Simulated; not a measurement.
## TlInSe2 from LDA upwards

The starting cell is an entry of the Crystallography Open Database (1990):

```
Tl In Se
1.0
    -4.03200    4.03200    3.41650
     4.03200   -4.03200    3.41650
     4.03200    4.03200   -3.41650
Tl In Se
2 2 4
Direct
  0.25000 0.25000 0.00000
  0.75000 0.75000 0.00000
  0.75000 0.25000 0.50000
  0.25000 0.75000 0.50000
  0.67400 0.17400 0.84800
  0.17400 0.32600 0.50000
  0.32600 0.82600 0.15200
  0.82600 0.67400 0.50000
```

Atoms and cell were relaxed at zero pressure with plane-wave PAW DFT (one set of PAW datasets, made under PBE, for all functionals; 420 eV; 6×6×6 Γ-centred mesh, fermi-dirac occupations of width 0.020 eV; no spin polarisation, no spin-orbit coupling, no dispersion correction), keeping the symmetry (I4/mcm, No. 140).

How do the functionals compare with each other and with the entry?

The relaxed conventional cells:

```json
{"functional": "LDA", "a (Å)": "7.858", "c (Å)": "6.727", "volume (Å³/atom)": "25.96", "formation energy (eV/atom)": "-0.474"}
{"functional": "PBEsol", "a (Å)": "7.985", "c (Å)": "6.812", "volume (Å³/atom)": "27.15", "formation energy (eV/atom)": "-0.492"}
{"functional": "PBE", "a (Å)": "8.273", "c (Å)": "6.963", "volume (Å³/atom)": "29.79", "formation energy (eV/atom)": "-0.529"}
{"functional": "the entry", "a (Å)": "8.064", "c (Å)": "6.833", "volume (Å³/atom)": "27.77", "formation energy (eV/atom)": "–"}
```

LDA gives the smallest volume and PBE the largest, 14.7 % more, the usual order, since LDA overbinds and PBE's gradient terms loosen the lattice. Against the entry's volume: LDA -6.5 %, PBEsol -2.2 %, PBE +7.3 %; PBEsol comes nearest. The formation energies span 0.05 eV an atom, lowest under PBE.

Caveats: each relaxation keeps the start's symmetry, so a distorted cell may lie lower; computed cells are at 0 K with fixed nuclei, while the entry holds thermal expansion, often some tenths of a per cent in volume and more in soft crystals; no spin-orbit coupling, which moves formation energies of heavy elements; without dispersion the spacing of weakly bound layers is ill defined; formation energies are at zero smearing against the elements' usual phases under the same functional, gases as free molecules, uncorrected.

Run times: 4 timed runs behind this (inputs of 8 atoms) needed 45 to 49 s of wall time each, on 2 threads of Intel Xeon Platinum 8488C (Sapphire Rapids). Launch command: `dft run input.yaml --threads 2 --pin off --max-ram 5632MiB --backend cpu --events-out ev --progress --plain --runs-dir out`. The hosts were shared, so the times are rough. The program was a development build.
